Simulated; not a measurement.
**Eu7TiGa16: frames of a relaxation, Ti_Eu, charge +0, atoms relaxed at the host's cell**

All numbers are calculated (PBE, collinear spin, no spin-orbit coupling; PAW set soft_2, 420 eV, k-mesh 3×3×3), not measured.

Positions in Å and forces in eV/Å; free energies count from the last frame.

```
24
Lattice="-4.584 7.536 0.000 -4.584 -7.536 0.000 4.584 0.000 7.758" Properties=species:S:1:pos:R:3:forces:R:3 pbc="T T T" step=1 dE=0.340eV
Ti   -4.609    1.924    0.317    0.020   -0.022   -0.281
Eu   -2.292   -1.884    4.213    0.075    0.052    0.029
Eu   -4.584   -5.652    0.334    0.057    0.027   -0.035
Eu   -2.292    5.652    4.213   -0.046    0.050   -0.136
Eu   -2.292    1.884    3.545   -0.218   -0.012   -0.255
Eu    0.000   -1.884    7.424    0.025    0.319   -0.017
Eu   -2.292   -5.652    3.545    0.235   -0.044   -0.302
Eu    0.000    5.652    7.424   -0.040   -0.277   -0.015
Ga   -2.241   -0.443    1.247   -0.341    0.169   -0.010
Ga    0.000   -4.209    5.135   -0.007   -0.045   -0.031
Ga   -6.887   -0.469    1.204    0.235    0.252    0.283
Ga   -0.003    3.365    5.106    0.044   -0.170    0.451
Ga   -4.584    0.441    5.135    0.127    0.050   -0.031
Ga   -2.296    4.226    1.244   -0.168   -0.205    0.082
Ga    0.024    0.473    5.168   -0.021    0.067    0.193
Ga   -2.354   -3.295    1.265    0.404   -0.212   -0.115
Ga   -4.627    4.162    2.602    0.149   -0.223   -0.230
Ga   -2.264    0.455    6.501    0.318    0.187    0.147
Ga   -4.584   -3.327    2.623   -0.134   -0.033   -0.082
Ga    2.335    0.448    6.497   -0.594    0.154    0.234
Ga   -2.290   -4.164    6.502   -0.448   -0.271    0.150
Ga    0.000   -0.441    2.623    0.113    0.025    0.026
Ga   -2.293    3.367    6.490    0.428   -0.216    0.266
Ga   -4.540   -0.461    2.623   -0.213    0.380   -0.322
```

```
24
Lattice="-4.584 7.536 0.000 -4.584 -7.536 0.000 4.584 0.000 7.758" Properties=species:S:1:pos:R:3:forces:R:3 pbc="T T T" step=2 dE=0.034eV
Ti   -4.599    1.913    0.249    0.022   -0.019    0.010
Eu   -2.276   -1.870    4.214   -0.035   -0.034   -0.042
Eu   -4.573   -5.648    0.332   -0.035    0.017   -0.084
Eu   -2.301    5.662    4.181    0.020   -0.032    0.033
Eu   -2.362    1.881    3.478    0.067    0.017    0.079
Eu    0.003   -1.805    7.432   -0.005   -0.138    0.012
Eu   -2.218   -5.657    3.464   -0.065    0.070    0.121
Eu   -0.005    5.587    7.437    0.031    0.148   -0.001
Ga   -2.314   -0.397    1.257    0.040   -0.049   -0.048
Ga    0.009   -4.222    5.170   -0.027    0.089    0.017
Ga   -6.860   -0.397    1.260   -0.071   -0.072   -0.080
Ga    0.010    3.304    5.135   -0.013   -0.020    0.033
Ga   -4.593    0.458    5.180    0.054   -0.071   -0.004
Ga   -2.301    4.174    1.247    0.055    0.052   -0.025
Ga   -0.001    0.511    5.157    0.016   -0.027   -0.034
Ga   -2.271   -3.349    1.257   -0.044    0.030   -0.035
Ga   -4.573    4.066    2.575   -0.044   -0.009   -0.053
Ga   -2.216    0.510    6.548    0.091   -0.035    0.006
Ga   -4.569   -3.331    2.612   -0.042    0.035   -0.008
Ga    2.223    0.494    6.531   -0.113    0.001    0.074
Ga   -2.356   -4.259    6.531   -0.115    0.011    0.034
Ga   -0.010   -0.428    2.611    0.028   -0.011    0.017
Ga   -2.213    3.292    6.532    0.094    0.011    0.027
Ga   -4.596   -0.322    2.588    0.091    0.036   -0.049
```

```
24
Lattice="-4.584 7.536 0.000 -4.584 -7.536 0.000 4.584 0.000 7.758" Properties=species:S:1:pos:R:3:forces:R:3 pbc="T T T" step=4 dE=0.000eV
Ti   -4.588    1.891    0.278    0.001   -0.001    0.000
Eu   -2.289   -1.878    4.188    0.000    0.000   -0.002
Eu   -4.581   -5.644    0.285   -0.001   -0.002   -0.001
Eu   -2.291    5.659    4.187    0.001   -0.001   -0.001
Eu   -2.341    1.890    3.507   -0.002    0.001    0.003
Eu    0.001   -1.847    7.441    0.002    0.004    0.000
Eu   -2.238   -5.645    3.508    0.000    0.001    0.003
Eu    0.001    5.629    7.440    0.002   -0.003    0.002
Ga   -2.303   -0.409    1.250    0.000   -0.004    0.006
Ga    0.003   -4.191    5.176   -0.002    0.004   -0.005
Ga   -6.861   -0.406    1.250    0.001   -0.005    0.003
Ga    0.002    3.310    5.141   -0.001    0.001   -0.003
Ga   -4.582    0.437    5.176    0.000   -0.003   -0.004
Ga   -2.302    4.191    1.250   -0.003    0.005    0.006
Ga    0.003    0.473    5.142   -0.002   -0.002   -0.007
Ga   -2.278   -3.347    1.251    0.003    0.004    0.002
Ga   -4.581    4.028    2.557   -0.002    0.005   -0.008
Ga   -2.185    0.497    6.547    0.002   -0.001    0.003
Ga   -4.582   -3.324    2.603    0.000   -0.003    0.004
Ga    2.188    0.499    6.549   -0.003   -0.002    0.001
Ga   -2.396   -4.253    6.548   -0.002    0.002    0.002
Ga    0.002   -0.428    2.602    0.001    0.001    0.005
Ga   -2.185    3.285    6.547    0.002    0.000    0.000
Ga   -4.581   -0.250    2.558   -0.002   -0.001   -0.007
```

Caveats: 4f shell without a U, which puts 4f levels too near the Fermi level; open f or d shells may hold a state above the lowest.

Wall-clock times: PBE single point (24 atoms), 55 s; PBE cell relaxation (6 atoms), 1.8 min; PBE relaxation (24 atoms), 12 min. They ran on 8 threads of Arm Neoverse V2. Launch command: `dft run input.yaml --threads 8 --pin off --max-ram 14336MiB --backend cpu --events-out ev --progress --plain --runs-dir out`. The times give a sense of scale, and aren't a controlled comparison. The machines were shared, so the times are rough. The program was a development build.
